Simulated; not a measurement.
SrNb₆O₁₆: ⁸⁷Sr nuclear quadrupole resonance

Cell: a Materials Project structure (computed, not necessarily an observed phase).

```cif
data_SrNb6O16
_symmetry_space_group_name_H-M 'Amm2'
_symmetry_Int_Tables_number 38
_cell_length_a 3.9169
_cell_length_b 10.5420
_cell_length_c 15.0306
_cell_angle_alpha 90.000
_cell_angle_beta 90.000
_cell_angle_gamma 90.000
loop_
_atom_site_label
_atom_site_type_symbol
_atom_site_symmetry_multiplicity
_atom_site_Wyckoff_symbol
_atom_site_fract_x
_atom_site_fract_y
_atom_site_fract_z
Sr Sr 2 b 0.5000 0.0000 0.6015
Nb2 Nb 4 d 0.0000 0.3127 0.6852
Nb3 Nb 4 d 0.0000 0.1810 0.4391
Nb5 Nb 2 a 0.0000 0.0000 0.7937
Nb6 Nb 2 a 0.0000 0.0000 0.0067
O8 O 2 a 0.0000 0.0000 0.4884
O9 O 2 a 0.0000 0.0000 0.1427
O10 O 4 d 0.0000 0.1495 0.3166
O12 O 4 d 0.0000 0.6919 0.5463
O14 O 4 d 0.0000 0.8718 0.6850
O15 O 2 b 0.5000 0.0000 0.9966
O16 O 2 b 0.5000 0.0000 0.7752
O17 O 4 e 0.5000 0.8295 0.4626
O19 O 4 e 0.5000 0.8157 0.1888
O21 O 4 d 0.0000 0.6247 0.3890
```

One atom of each set is listed; the run and its k-mesh use a cell of 23 atoms with edges of 3.92, 9.18, 9.18 Å.

Method: Kohn–Sham DFT, PBE, plane waves and PAW, scalar-relativistic, 420 eV cutoff, Γ-centred 6×3×3 k-points, Fermi–Dirac smearing 0.02 eV.

⁸⁷Sr: I = 9/2, Q = 305.0 mb (year-2017 value). Static lattice, zero field.

Question: The simulated lines lie at 4.13, 4.52, 6.45, 8.65, 8.80 MHz. What are |C_Q|, η and |V_zz| at Sr?

Answer: For I = 9/2 and η = 0 the lines are |C_Q|/24 times 1, 2, 3 and 4; η shifts the lowest up most. At large η the states mix, and weaker lines appear at sums of the main ones; lines under 5 % of the strongest are left out. Here |C_Q| = 53.6 MHz, η = 0.43 and |V_zz| = 7.27 × 10²¹ V/m². The calculation gives V_zz positive; the lines don't show the sign. The site has 9 O at 2.59–2.76 Å.

At this cell the PBE pressure is -5 GPa, so with PBE the cell would shrink if it were relaxed. The entry's cell may itself be off. The largest force is 0.4 eV/Å, so the atoms aren't at the calculated equilibrium and relaxing them would move these values. Without spin–orbit coupling (the program notes it for Sr) the gradients can shift by some per cent, and by up to a factor of two, as the program warns.

Hardware: 1 thread of Arm Neoverse V2 (aarch64; 28 cores open to the job, memory cap 2.5 GiB, no GPU), a shared host with a load of 0.8 a core. Wall time 1.8 min, CPU time 1.8 min, peak memory 0.76 GiB.
